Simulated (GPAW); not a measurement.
# CrN (P-6m2) in GPAW: further runs

Aim: see how the results for CrN move with the level of theory and the settings. Levels: PBEsol, PBEsol+D3, PBEsol+D3(BJ), PBEsol+D3(BJ)+ATM, PBEsol+D4. Tasks: relaxation of cell and atoms.

All numbers are computed with GPAW 26.7.0; they aren't measurements. Logs are shortened: lines on timing, memory, paths and dates and some standing lists are left out, and cuts for length are marked. The log counts tension as positive stress, the text compression.

## Step 1: The crystal as given

Symmetry: P-6m2, No. 187, hexagonal system. The conventional cell has a = 2.672 Å, b = 2.672 Å, c = 2.579 Å, α = 90.00°, β = 90.00°, γ = 120.00°. Around Cr (site symmetry -6m2) lie 6 N at 2.01 Å. N (site symmetry -6m2) has 6 Cr at 2.01 Å as nearest neighbours.

The cell comes from a database or a generator and needn't be the stable form of this composition.

## Step 2: Relaxation of cell and atoms, PBEsol, collinear spin, ferromagnetic start

The input, run.py:

```python
from ase import Atoms
from ase.filters import FrechetCellFilter
from ase.io import write
from ase.optimize import BFGS
from gpaw import GPAW, PW, setup_paths

setup_paths.insert(0, '.')

atoms = Atoms(['Cr', 'N'],
              cell=[[2.6717856673, 0.0, 0.0],
                    [-1.3358928337, 2.3138342614, 0.0],
                    [0.0, 0.0, 2.57894308]],
              scaled_positions=[[0.6666666667, 0.3333333333, 0.5],
                                [0.3333333333, 0.6666666667, 0.0]],
              pbc=True)
atoms.set_initial_magnetic_moments([3.0, 0.0])

calc = GPAW(mode=PW(800),
            xc='PBEsol',
            kpts={'size': (8, 8, 8), 'gamma': True},
            occupations={'name': 'fermi-dirac', 'width': 0.05},
            nbands=15,
            convergence={'density': 1e-05, 'forces': 0.0001},
            maxiter=150,
            txt='gpaw.txt')
atoms.calc = calc
opt = BFGS(FrechetCellFilter(atoms), trajectory='relax.traj', logfile='-')
done = opt.run(fmax=0.02, steps=60)
calc.write('gs.gpw')
write('result.traj', atoms)
print('Converged:', done)
print('Cell:', atoms.cell.cellpar().round(4))
print('Volume:', round(atoms.get_volume(), 4))
print(atoms.get_scaled_positions().round(5))
```

Potentials or basis: PAW data sets generated in the run's folder for this functional, pw.

The run is started by

```console
$ gpaw-setup -f PBEsol Cr N
$ OMP_NUM_THREADS=1 python run.py
```

gpaw.txt:

```text
__  _  _
 | _ |_)|_||  |
 |__||  | ||/\| - 26.7.0

Input parameters:
  mode=PW(ecut=800.0),
  convergence={'density': 1e-05, 'forces': 0.0001},
  kpts=MonkhorstPack(size=(8, 8, 8), gamma=True),
  maxiter=150,
  nbands=15,
  occupations=Occupations(name='fermi-dirac', width=0.05),
  xc=XC(name='PBEsol')

Diagonalizing LCAO Hamiltonian
Converting LCAO to pw mode

          Cr
        N

Atoms  # Å, Bohr magnetons
|   | symbol |         x |        y |        z |    initial magnetic moments |
|---|--------|-----------|----------|----------|-----------------------------|
| 0 |     Cr |  1.335893 | 0.771278 | 1.289472 | ( 0.0000,  0.0000,  3.0000) |
| 1 |      N | -0.000000 | 1.542556 | 0.000000 | ( 0.0000,  0.0000,  0.0000) |

Unit cell  # Å
| periodic |         x |        y |        z |  lengths |     angles |
|----------|-----------|----------|----------|----------|------------|
|      yes |  2.671786 | 0.000000 | 0.000000 | 2.671786 |  90.000000 |
|      yes | -1.335893 | 2.313834 | 0.000000 | 2.671786 |  90.000000 |
|      yes |  0.000000 | 0.000000 | 2.578943 | 2.578943 | 120.000000 |

Number of symmetries: 12
Symmetry operations  # r_c * U_cc + t_c -> r_c
|    | kind |            matrix            |
|----|------|------------------------------|
|  0 |  σ   |  1, 1, 0,  0,-1, 0,  0, 0, 1 |
|  1 |  C2  |  1, 1, 0,  0,-1, 0,  0, 0,-1 |
|  2 |  E   |  1, 0, 0,  0, 1, 0,  0, 0, 1 |
|  3 |  σ   |  1, 0, 0,  0, 1, 0,  0, 0,-1 |
|  4 |  C3  |  0, 1, 0, -1,-1, 0,  0, 0, 1 |
|  5 |  S3  |  0, 1, 0, -1,-1, 0,  0, 0,-1 |
|  6 |  σ   |  0,-1, 0, -1, 0, 0,  0, 0, 1 |
|  7 |  C2  |  0,-1, 0, -1, 0, 0,  0, 0,-1 |
|  8 |  σ   | -1, 0, 0,  1, 1, 0,  0, 0, 1 |
[... 205 lines left out ...]
Stress tensor  # eV/Ang^3
|        x |        y |        z |
|----------|----------|----------|
| 0.027085 | 0.000000 | 0.000000 |
| 0.000000 | 0.027085 | 0.000000 |
| 0.000000 | 0.000000 | 0.005638 |

Forces  # eV/Ang
|       x |       y |       z |
|---------|---------|---------|
| 0.00000 | 0.00000 | 0.00000 |  # Cr   0
| 0.00000 | 0.00000 | 0.00000 |  # N    1

Interpolating wave functions to new cell

          Cr
        N

Atoms  # Å, Bohr magnetons
|   | symbol |         x |        y |        z |    initial magnetic moments |
|---|--------|-----------|----------|----------|-----------------------------|
| 0 |     Cr |  1.333834 | 0.770090 | 1.289058 | ( 0.0000,  0.0000,  0.0000) |
| 1 |      N | -0.000000 | 1.540179 | 0.000000 | ( 0.0000,  0.0000,  0.0000) |

Unit cell  # Å
[... 231 lines left out ...]

          Cr
        N

Atoms  # Å, Bohr magnetons
|   | symbol |         x |        y |        z |    initial magnetic moments |
|---|--------|-----------|----------|----------|-----------------------------|
| 0 |     Cr |  1.329741 | 0.767726 | 1.288989 | ( 0.0000,  0.0000,  0.0000) |
| 1 |      N | -0.000000 | 1.535452 | 0.000000 | ( 0.0000,  0.0000, -0.0000) |

Unit cell  # Å
| periodic |         x |         y |        z |  lengths |     angles |
|----------|-----------|-----------|----------|----------|------------|
|      yes |  2.659482 | -0.000000 | 0.000000 | 2.659482 |  90.000000 |
|      yes | -1.329741 |  2.303179 | 0.000000 | 2.659482 |  90.000000 |
|      yes | -0.000000 |  0.000000 | 2.577979 | 2.577979 | 120.000000 |

Number of symmetries: 12
Symmetry operations  # r_c * U_cc + t_c -> r_c
|    | kind |            matrix            |
|----|------|------------------------------|
|  0 |  σ   |  1, 1, 0,  0,-1, 0,  0, 0, 1 |
|  1 |  C2  |  1, 1, 0,  0,-1, 0,  0, 0,-1 |
|  2 |  E   |  1, 0, 0,  0, 1, 0,  0, 0, 1 |
|  3 |  σ   |  1, 0, 0,  0, 1, 0,  0, 0,-1 |
|  4 |  C3  |  0, 1, 0, -1,-1, 0,  0, 0, 1 |
|  5 |  S3  |  0, 1, 0, -1,-1, 0,  0, 0,-1 |
|  6 |  σ   |  0,-1, 0, -1, 0, 0,  0, 0, 1 |
|  7 |  C2  |  0,-1, 0, -1, 0, 0,  0, 0,-1 |
|  8 |  σ   | -1, 0, 0,  1, 1, 0,  0, 0, 1 |
[... 217 lines left out ...]
Atoms  # Å, Bohr magnetons
|   | symbol |         x |        y |        z |    initial magnetic moments |
|---|--------|-----------|----------|----------|-----------------------------|
| 0 |     Cr |  1.329502 | 0.767588 | 1.289500 | ( 0.0000,  0.0000,  0.0000) |
| 1 |      N | -0.000000 | 1.535177 | 0.000000 | ( 0.0000,  0.0000, -0.0000) |

Unit cell  # Å
| periodic |         x |         y |         z |  lengths |     angles |
|----------|-----------|-----------|-----------|----------|------------|
|      yes |  2.659004 | -0.000000 |  0.000000 | 2.659004 |  90.000000 |
|      yes | -1.329502 |  2.302765 | -0.000000 | 2.659004 |  90.000000 |
|      yes | -0.000000 |  0.000000 |  2.579000 | 2.579000 | 120.000000 |

Number of symmetries: 12
Symmetry operations  # r_c * U_cc + t_c -> r_c
|    | kind |            matrix            |
|----|------|------------------------------|
|  0 |  σ   |  1, 1, 0,  0,-1, 0,  0, 0, 1 |
|  1 |  C2  |  1, 1, 0,  0,-1, 0,  0, 0,-1 |
|  2 |  E   |  1, 0, 0,  0, 1, 0,  0, 0, 1 |
|  3 |  σ   |  1, 0, 0,  0, 1, 0,  0, 0,-1 |
|  4 |  C3  |  0, 1, 0, -1,-1, 0,  0, 0, 1 |
|  5 |  S3  |  0, 1, 0, -1,-1, 0,  0, 0,-1 |
|  6 |  σ   |  0,-1, 0, -1, 0, 0,  0, 0, 1 |
|  7 |  C2  |  0,-1, 0, -1, 0, 0,  0, 0,-1 |
|  8 |  σ   | -1, 0, 0,  1, 1, 0,  0, 0, 1 |
[... 215 lines left out ...]
Atoms  # Å, Bohr magnetons
|   | symbol |         x |        y |        z |    initial magnetic moments |
|---|--------|-----------|----------|----------|-----------------------------|
| 0 |     Cr |  1.329262 | 0.767450 | 1.290590 | ( 0.0000,  0.0000,  0.0000) |
| 1 |      N | -0.000000 | 1.534900 | 0.000000 | ( 0.0000,  0.0000, -0.0000) |

Unit cell  # Å
| periodic |         x |         y |         z |  lengths |     angles |
|----------|-----------|-----------|-----------|----------|------------|
|      yes |  2.658525 | -0.000000 |  0.000000 | 2.658525 |  90.000000 |
|      yes | -1.329262 |  2.302350 | -0.000000 | 2.658525 |  90.000000 |
|      yes | -0.000000 |  0.000000 |  2.581180 | 2.581180 | 120.000000 |

Number of symmetries: 12
Symmetry operations  # r_c * U_cc + t_c -> r_c
|    | kind |            matrix            |
|----|------|------------------------------|
|  0 |  σ   |  1, 1, 0,  0,-1, 0,  0, 0, 1 |
|  1 |  C2  |  1, 1, 0,  0,-1, 0,  0, 0,-1 |
|  2 |  E   |  1, 0, 0,  0, 1, 0,  0, 0, 1 |
|  3 |  σ   |  1, 0, 0,  0, 1, 0,  0, 0,-1 |
|  4 |  C3  |  0, 1, 0, -1,-1, 0,  0, 0, 1 |
|  5 |  S3  |  0, 1, 0, -1,-1, 0,  0, 0,-1 |
|  6 |  σ   |  0,-1, 0, -1, 0, 0,  0, 0, 1 |
|  7 |  C2  |  0,-1, 0, -1, 0, 0,  0, 0,-1 |
|  8 |  σ   | -1, 0, 0,  1, 1, 0,  0, 0, 1 |
[... 195 lines left out ...]
No gap
No difference between direct/indirect transitions

Stress tensor  # eV/Ang^3
|         x |         y |         z |
|-----------|-----------|-----------|
| -0.000059 | -0.000000 |  0.000000 |
| -0.000000 | -0.000059 |  0.000000 |
|  0.000000 |  0.000000 | -0.000038 |

Forces  # eV/Ang
|        x |       y |       z |
|----------|---------|---------|
| -0.00000 | 0.00000 | 0.00000 |  # Cr   0
| -0.00000 | 0.00000 | 0.00000 |  # N    1

# Writing to gs.gpw (mode='')
```

stdout:

```text
Step          Energy          fmax
BFGS:    0      -20.075004        0.215909
BFGS:    1      -20.075780        0.143968
BFGS:    2      -20.075774        0.056106
BFGS:    3      -20.075830        0.039492
BFGS:    4      -20.075905        0.000470
Converged: True
Cell: [  2.6585   2.6585   2.5812  90.      90.     120.    ]
Volume: 15.799
[[0.66667 0.33333 0.5    ]
 [0.33333 0.66667 0.     ]]
```

It took 2.3 min on 1 thread of Intel Xeon Platinum 8259CL at 2.50GHz (Skylake/Cascade Lake), shared host; peak memory 0.22 GiB.

Results:

| Quantity | Value |
| --- | --- |
| Free energy | -20.0759 eV |
| Relaxed volume | 7.90 Å³/atom |
| Relaxed cell | a = 2.659 Å, b = 2.659 Å, c = 2.581 Å, α = 90.00°, β = 90.00°, γ = 120.00° |
| Space group after relaxing (to 0.05 Å) | P-6m2 (No. 187) |
| Energy gained by relaxing | 0.5 meV/atom |
| Ionic steps | 5 |
| Pressure after relaxing | 0.0 GPa |
| Band gap on the k mesh | none (metal or under the smearing width) |
| Net moment | 0.00 μB per cell |

Step by step:
```tsv
step	energy change (eV)	largest force (eV/Å)	pressure (GPa)	volume (Å³)
1	0.0000	0.0000	-3.19	15.94
2	-0.0008	0.0000	-1.95	15.89
3	-0.0009	0.0000	0.31	15.79
4	-0.0009	0.0000	0.26	15.79
5	-0.0010	0.0000	0.01	15.80
```

Final structure:
```
CELL_PARAMETERS angstrom
2.65852 0.00000 0.00000
-1.32926 2.30235 0.00000
0.00000 0.00000 2.58118
ATOMIC_POSITIONS crystal
Cr 0.66667 0.33333 0.50000
N 0.33333 0.66667 0.00000
```

Caveat: each step starts from the last one's moments, so a moment once lost doesn't come back; the starting moments collapsed, and a magnetic state may lie lower; the real-space grid changes only in steps as the cell moves. With open d or f shells a metallic result of PBEsol can be an artefact of self-interaction; +U or a hybrid may open a gap.

## Step 3: Relaxation of cell and atoms, PBEsol+D3, collinear spin, ferromagnetic start

run.py, as its differences from that of step 2:

```diff
@@ -1,2 +1,3 @@
 from ase import Atoms
+from ase.calculators.mixing import SumCalculator
 from ase.filters import FrechetCellFilter
@@ -4,2 +5,3 @@
 from ase.optimize import BFGS
+from dftd3.ase import DFTD3
 from gpaw import GPAW, PW, setup_paths
@@ -25,3 +27,3 @@
             txt='gpaw.txt')
-atoms.calc = calc
+atoms.calc = SumCalculator([calc, DFTD3(method='pbesol', damping='d3zero')])
 opt = BFGS(FrechetCellFilter(atoms), trajectory='relax.traj', logfile='-')
```

Potentials or basis: PAW data sets generated in the run's folder for this functional, pw.

The run is started by

```console
$ gpaw-setup -f PBEsol Cr N
$ OMP_NUM_THREADS=1 python run.py
```

Wall time 2.3 min (1 thread of Intel Xeon Platinum 8259CL at 2.50GHz (Skylake/Cascade Lake), shared host); peak memory 0.23 GiB.

Results (log left out):

| Item | Value |
| --- | --- |
| Free energy | -20.5288 eV |
| Relaxed volume | 7.82 Å³/atom |
| Relaxed cell | a = 2.648 Å, b = 2.648 Å, c = 2.576 Å, α = 90.00°, β = 90.00°, γ = 120.00° |
| Space group after relaxing (to 0.05 Å) | P-6m2 (No. 187) |
| Energy gained by relaxing | 2.7 meV/atom |
| Ionic steps | 5 |
| Pressure after relaxing | 0.0 GPa |
| Band gap on the k mesh | none (metal or under the smearing width) |
| Net moment | 0.00 μB per cell |
| Dispersion energy per atom | -0.228 eV |

The path:
| step | energy change (eV) | largest force (eV/Å) | pressure (GPa) | volume (Å³) |
| --- | --- | --- | --- | --- |
| 1 | 0.0000 | 0.0000 | -6.90 | 15.94 |
| 2 | -0.0035 | 0.0000 | -4.16 | 15.83 |
| 3 | -0.0051 | 0.0000 | 0.40 | 15.64 |
| 4 | -0.0053 | 0.0000 | 0.30 | 15.64 |
| 5 | -0.0054 | 0.0000 | 0.00 | 15.65 |

Final structure:
```cif
data_structure
_symmetry_space_group_name_H-M 'P 1'
_symmetry_Int_Tables_number 1
_cell_length_a 2.6484
_cell_length_b 2.6484
_cell_length_c 2.5760
_cell_angle_alpha 90.000
_cell_angle_beta 90.000
_cell_angle_gamma 120.000
_cell_volume 15.65
loop_
_atom_site_label
_atom_site_type_symbol
_atom_site_fract_x
_atom_site_fract_y
_atom_site_fract_z
_atom_site_occupancy
Cr1 Cr 0.66667 0.33333 0.50000 1
N1 N 0.33333 0.66667 0.00000 1
```

Levels at points of the mesh, in eV from the Fermi level:
Spin up:
| k point | band 2 | band 3 | band 4 | band 5 | band 6 | band 7 | band 8 | band 9 |
| --- | --- | --- | --- | --- | --- | --- | --- | --- |
| (0.00, 0.00, 0.00) | -4.63 | -4.63 | -4.21 | -2.61 | 0.24 | 0.24 | 2.39 | 2.39 |
| (0.00, 0.00, 0.50) | -9.67 | -3.76 | -3.76 | -1.54 | -1.54 | 0.67 | 1.82 | 1.82 |
| (0.50, 0.50, 0.00) | -9.14 | -5.09 | -3.74 | -3.22 | -0.16 | 1.16 | 1.33 | 3.37 |
| (0.50, 0.50, 0.50) | -7.85 | -7.25 | -5.84 | -1.25 | 0.98 | 1.23 | 2.32 | 4.18 |
Spin down:
| k point | band 3 | band 4 | band 5 | band 6 | band 7 | band 8 |
| --- | --- | --- | --- | --- | --- | --- |
| (0.00, 0.00, 0.00) | -4.63 | -4.21 | -2.61 | 0.24 | 0.24 | 2.39 |
| (0.00, 0.00, 0.50) | -3.76 | -3.76 | -1.54 | -1.54 | 0.67 | 1.82 |
| (0.50, 0.50, 0.00) | -5.09 | -3.74 | -3.22 | -0.16 | 1.16 | 1.33 |
| (0.50, 0.50, 0.50) | -7.25 | -5.84 | -1.25 | 0.98 | 1.23 | 2.32 |

Caveat: each step starts from the last one's moments, so a moment once lost doesn't come back; the starting moments collapsed, and a magnetic state may lie lower; the real-space grid changes only in steps as the cell moves; pairwise dispersion overbinds metals, which lowers pressure and volume.

[end of part 1 of 2]
